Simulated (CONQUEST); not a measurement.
## Te2Pt (Moncheite) under changes of volume

One of the cells (24.143 Å³/atom); the others are scaled copies at fixed shape and fractional positions:

```xyz
6
Lattice="4.0100 0.0000 0.0000 0.0000 5.2010 0.0000 0.0000 0.0000 6.9455" Properties=species:S:1:pos:R:3 pbc="T T T"
Pt    0.0000    0.0000    0.0000
Pt    2.0050    0.0000    3.4728
Te    0.0000    3.9007    2.3152
Te    2.0050    3.9007    5.7879
Te    0.0000    1.3002    4.6303
Te    2.0050    1.3002    1.1576
```

| Item | Value |
| --- | --- |
| Program | CONQUEST 1.3 |
| Functional | LDA |
| Potentials or basis | PseudoDojo NC LDA, DZP, grid of 40 × 60 × 72 points |
| k mesh | 7 × 5 × 4 |
| Occupations | fermi-dirac, width 0.05 eV |
| Spin | no spin polarisation |

```csv
volume (Å³/atom),energy over the lowest point (meV/atom),pressure (GPa),largest force (eV/Å)
22.694,?,?,?
23.177,66.02,11.4,1.771
23.660,36.60,8.1,1.448
24.143,16.07,5.4,1.154
24.626,4.14,2.5,0.886
25.108,0.00,0.3,0.639
25.591,2.18,-1.8,0.416
```

Problem. What does the run at 22.694 Å³/atom give?

Solution. Energy over the lowest point 105.91 meV/atom; pressure 15.1 GPa; largest force 2.124 eV/Å.

Worked out: A Birch-Murnaghan fit of order 3 (a polynomial in V^(-2/3)) to the other rows has its minimum at 25.17 Å³/atom with B0 = V·E''(V) = 116 GPa and B' = 4.4 at fixed shape and positions, which overstates the stiffness. It gives 106.00 meV/atom at 22.694 Å³/atom, against the run's 105.91, and -dE/dV = 15.1 GPa, against 15.1.

Energies are extrapolated to zero smearing.

Caveats: the basis of atomic orbitals isn't converged, which shifts pressures, moduli and gaps; forces of over 1 eV/Å show positions far from the minimum, so gaps and moduli don't describe the material at rest (some runs).

Time and hardware: 7 timed runs behind this (LDA equation of state) took 66 to 82 s of wall time each (median 74 s), on one thread of Intel Xeon 6975P-C (Granite Rapids). Launch command: `OMP_NUM_THREADS=1 Conquest`. The hosts were shared with other jobs.
